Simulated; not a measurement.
A plane-wave DFT run (scalar-relativistic PAW potentials unless the input names others): input and command.

```yaml
crystal:
  lattice:
    - [1.58018126, 0.0, 0.0]
    - [0.0, 1.58018126, 0.0]
    - [0.0, 0.0, 1.59598307]
  atoms:
    - { symbol: Ti, position: [0.0, 0.0, 0.0] }
    - { symbol: Co, position: [0.5, 0.5, 0.5], spin: 0.4 }
basis:
  ecutwfc: 420
kpoints:
  mp_grid: { grid: [16, 16, 16] }
hamiltonian:
  xc: pbesol
scf:
  occupations: { method: gaussian, width: 0.15 }
  max_iter: 60
output:
  forces: true
  eigenvalues: true
  stress: true
magnetization:
  spin_polarized: true
```

```bash
dft run input.yaml --threads 1 --pin off --max-ram 2560MiB --backend cpu --events-out ev --progress --plain --runs-dir out
```

Abridged log:
```
Basis set: ecut = 420 eV, 81 PW (Γ), exchange–correlation on 24×24×24 points (8 copies of the dense FFT grid, shifted against one another)
Bands: 19, of which v1, the nominal top of the filled ones, is band 15 counted from 1 (14 counted from 0)
Symmetry: 16 space group operations
k-points: 405 of 4096
SCF iter   1: F=—  HF=-7292.450792 eV  |F-HF|=—  |Δ(HF+E_count)|=         —  Δρ=1.05e0 (↑1.05e0 ↓9.83e-1) dr2=8.54e1  dr2_m=2.82e-1  M=0.021 μB ∫|m|=0.027 μB  β_m=0.30  ethr=3.10e-3  ⟨swp⟩=6.9  Hψ=91973  notcnv=0  defer=5
Mixer restart at iter 1: flushing history
SCF iter   2: F=—  HF=-7278.707649 eV  |F-HF|=—  |Δ(HF+E_count)|=    1.37e1  Δρ=7.03e-1 (↑5.95e-1 ↓7.03e-1) dr2=2.06e1  dr2_m=1.58e-1  M=0.011 μB ∫|m|=0.011 μB  β_m=0.28  ethr=3.10e-3  ⟨swp⟩=7.6  Hψ=61907  notcnv=0  defer=384
SCF iter   3: F=—  HF=-7316.808485 eV  |F-HF|=—  |Δ(HF+E_count)|=    3.81e1  Δρ=3.80e-1 (↑3.04e-1 ↓3.80e-1) dr2=4.77e0  dr2_m=9.50e-2  M=0.010 μB ∫|m|=0.011 μB  β_m=0.49  ethr=3.10e-3  ⟨swp⟩=4.9  Hψ=52017  notcnv=0  defer=284
SCF iter   4: F=—  HF=-7377.173680 eV  |F-HF|=—  |Δ(HF+E_count)|=    6.04e1  Δρ=2.88e-1 (↑2.58e-1 ↓2.88e-1) dr2=4.56e0  dr2_m=1.16e-2  M=0.004 μB ∫|m|=0.004 μB  β_m=0.64  ethr=3.10e-3  ⟨swp⟩=4.5  Hψ=54141  notcnv=0  defer=291
SCF iter   5: F=—  HF=-7393.027822 eV  |F-HF|=—  |Δ(HF+E_count)|=    1.59e1  Δρ=1.25e-1 (↑1.25e-1 ↓1.23e-1) dr2=1.21e0  dr2_m=3.09e-5  M=0.000 μB ∫|m|=0.000 μB  β_m=0.82  ethr=3.10e-3  ⟨swp⟩=5.1  Hψ=50212  notcnv=0  defer=297
SCF iter   6: F=—  HF=-7393.096571 eV  |F-HF|=—  |Δ(HF+E_count)|=   6.87e-2  Δρ=1.93e-2 (↑1.85e-2 ↓1.93e-2) dr2=2.88e-2  dr2_m=8.18e-6  M= 0.000 μB ∫|m|=0.000 μB  β_m=0.75  ethr=3.10e-3  ⟨swp⟩=4.6  Hψ=36454  notcnv=0  defer=309
SCF iter   7: F=—  HF=-7393.101105 eV  |F-HF|=—  |Δ(HF+E_count)|=   4.53e-3  Δρ=5.51e-3 (↑5.31e-3 ↓5.51e-3) dr2=2.54e-3  dr2_m=5.12e-7  M= 0.000 μB ∫|m|=0.000 μB  β_m=0.88  ethr=9.94e-5  ⟨swp⟩=3.6  Hψ=37944  notcnv=0  defer=238
SCF iter   8: F=—  HF=-7393.100485 eV  |F-HF|=—  |Δ(HF+E_count)|=   6.20e-4  Δρ=6.93e-4 (↑6.93e-4 ↓6.77e-4) dr2=2.18e-5  dr2_m=1.17e-8  M= 0.000 μB ∫|m|=0.000 μB  β_m=0.87  ethr=8.76e-6  ⟨swp⟩=3.1  Hψ=30130  notcnv=0  defer=235
SCF iter   9: F=—  HF=-7393.100815 eV  |F-HF|=—  |Δ(HF+E_count)|=   3.30e-4  Δρ=2.80e-4 (↑2.80e-4 ↓2.77e-4) dr2=5.53e-6  dr2_m=7.55e-10  M= 0.000 μB ∫|m|=0.000 μB  β_m=0.93  ethr=7.51e-8  ⟨swp⟩=4.2  Hψ=40587  notcnv=0  defer=235
SCF iter  10: F=—  HF=-7393.100832 eV  |F-HF|=—  |Δ(HF+E_count)|=   1.73e-5  Δρ=1.99e-5 (↑1.99e-5 ↓1.93e-5) dr2=2.53e-8  dr2_m=1.22e-11  M= 0.000 μB ∫|m|=0.000 μB  β_m=0.87  ethr=1.91e-8  ⟨swp⟩=2.9  Hψ=30959  notcnv=0  defer=235
SCF iter  11: F=-7393.100832 eV  HF=-7393.100832 eV  |F-HF|=2.25e-10  |Δ(HF+E_count)|=   2.16e-7  Δρ=2.02e-6 (↑2.02e-6 ↓2.02e-6) dr2=7.93e-11  dr2_m=1.75e-12  M= 0.000 μB ∫|m|=0.000 μB  ethr=8.73e-11  ⟨swp⟩=11.3  Hψ=131759  notcnv=0
SCF 1 converged in 11 iterations: F = -7393.100832 eV  dr2 = 7.93e-11
  Residual-converged pass: ⟨swp⟩=1.0  Hψ=18670  notcnv=0  max |occ|·‖R‖ = 4.7e-6 eV (tolerance 6.7e-6 eV) dr2=7.93e-11  dr2_m=1.75e-12  dr2_onsite=9.35e-10  max |Δocc| = 3.1e-7
WARN: the starting moments were not kept: the SCF closed with an absolute magnetisation of 4.6e-7 μB, where they sum to 0.4 μB in size (1 site). That is at most 0.1 of that sum. Measured as dr2_m measures the in/out step, that magnetisation stands 2.5e-13 eV from none, at or under the dr2_threshold of 1.0e-7 eV: it is no larger than a step whose dr2_m would equal this threshold. The system may hold no moment; this SCF shows only that its start led to no more than that. To try another start: raise the starting moments (crystal.atoms[].spin, magnetization.per_species, magnetization.initial_magne ...
SCF converged after 11 iterations
Magnetization:  0.0000 μB (14.5000 up, 14.5000 down)
Absolute magnetization: 0.0000 μB (∫|ρ↑−ρ↓|, with the PAW one-centre terms)
Spin contamination: 0.0000 ħ² per cell (⟨S²⟩ above its minimum at these occupations)
Per-site moments (μB) at R_I (Å): [(-2.57725607e-7, 0.56638471), (-1.10972893e-7, 0.56638471)]
Free energy (F): -7393.100832 eV
Harris-Foulkes:  -7393.100832 eV  (|F-HF|=2.25e-10)
Internal energy: -7393.092183 eV  (E = F + TS)
E sigma→0 (E₀):  -7393.096508 eV
Entropy (-TS):   -0.008649 eV (-4.325 meV/atom)
Fermi energy:    107.601744 eV
--- Forces (eV/Å), atoms counted from 1 ---
  atom   1  Ti     0.00000000     0.00000000     0.00000000
  atom   2  Co     0.00000000     0.00000000     0.00000000
--- Stress (GPa, compression-positive) ---
    12879.210744       0.000000       0.000000
        0.000000   12879.210744       0.000000
        0.000000       0.000000   12901.656948
  P = ⅓ Tr σ = 12886.6928 GPa (128866.928 kbar)
```

Problem. The run was meant for a cell not far from equilibrium. What should be changed?

Solution. The fault is a lattice far too small (lattice vectors times 0.529). Setting it back cures it. The run converged all the same, with an energy at zero smearing 87.3 eV/atom above the reference's, pressure 12886.69 GPa, largest force 0.000 eV/Å, no gap on the mesh, so convergence alone doesn't show that an input is right. A reference run of the cell with lattice vectors 2.9861 0.0000 0.0000; 0.0000 2.9861 0.0000; 0.0000 0.0000 3.0160 Å and the atoms in their places converged with pressure -9.04 GPa, largest force 0.000 eV/Å, no gap on the mesh.

The run took 11 s on 1 thread of Intel(R) Xeon(R) 6975P-C (Granite Rapids), on a shared host, peak memory 0.42 GiB.